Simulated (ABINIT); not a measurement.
Runs of ABINIT 10.8.3 (patched build) on BiTe. The structure is cubic, space group Fm-3m (No. 225). The conventional cell has a = 6.470 Å, b = 6.470 Å, c = 6.470 Å, α = 90.00°, β = 90.00°, γ = 90.00°. Bi (site symmetry m-3m) is surrounded by 6 Te at 3.23 Å. Te (site symmetry m-3m) is surrounded by 6 Bi at 3.23 Å. 

| task | level | potentials or basis | cell | k mesh | cutoff (eV) | fine-grid cutoff | stop of the response cycle (tolvrs) | q mesh | acoustic sum rule (asr) | gap on the mesh (eV) | pressure (GPa) |
| --- | --- | --- | --- | --- | --- | --- | --- | --- | --- | --- | --- |
| positron lifetime | LDA | JTH PAW LDA v2.0 sp | as given | 5 × 5 × 5 | 299 | 598.65 eV | - | - | - | none | -2.9 |
| single point | LDA | PseudoDojo NC SR LDA v0.4.1 standard | cell relaxed | 5 × 5 × 5 | 1088 | - | - | - | - | none | (a) |
| phonon dispersion | PBEsol | PseudoDojo NC SR PBEsol v0.4.1 standard | as given | 4 × 4 × 4, with 4 shifts | 925 | - | 1e-08 | 2 × 2 × 2 | 1 | - | -2.1 |
| single point | PBEsol | PseudoDojo NC SR PBEsol v0.4.1 standard | as given | 5 × 5 × 5 | 1088 | - | - | - | - | none | -1.8 |
| single point | PBEsol | PseudoDojo NC SR PBEsol v0.4.1 standard | as given | 5 × 5 × 5 | 925 | - | - | - | - | none | -2.1 |

Alike in all rows: no spin polarisation; smearing fermi-dirac 0.05 eV.

Problem. Fill in the values left out.

Solution. (a) 0.0.

Caveats: spin-orbit coupling is left out, which moves the levels of the heavy elements; the cutoff is short for stress, so the pressure is rough (some runs); the PAW basis is incomplete for the positron (some runs); this set keeps more shells in the core, which shifts pressures and gaps (some runs); the mesh is coarse for a metal's response (some runs); some modes are imaginary (some runs).

A k mesh can miss the band edges, and the runs leave out spin-orbit coupling on Bi, Te.

A gap of «none» marks a metal or a gap under the smearing width.

The runs don't all hold the same shells in valence.

Runs at the PBE level aren't shown here.

Time and hardware: 5 timed runs behind this took 4.6 s to 17 min of wall time each (median 24 s), on 1 to 4 threads or MPI ranks of various AMD EPYC and Arm Neoverse processors. For example: PBEsol single point (2 runs), 10 to 24 s each on 1 to 4 threads or MPI ranks; LDA single point, 31 s on one thread. This isn't a like-for-like benchmark. The hosts were shared with other jobs.
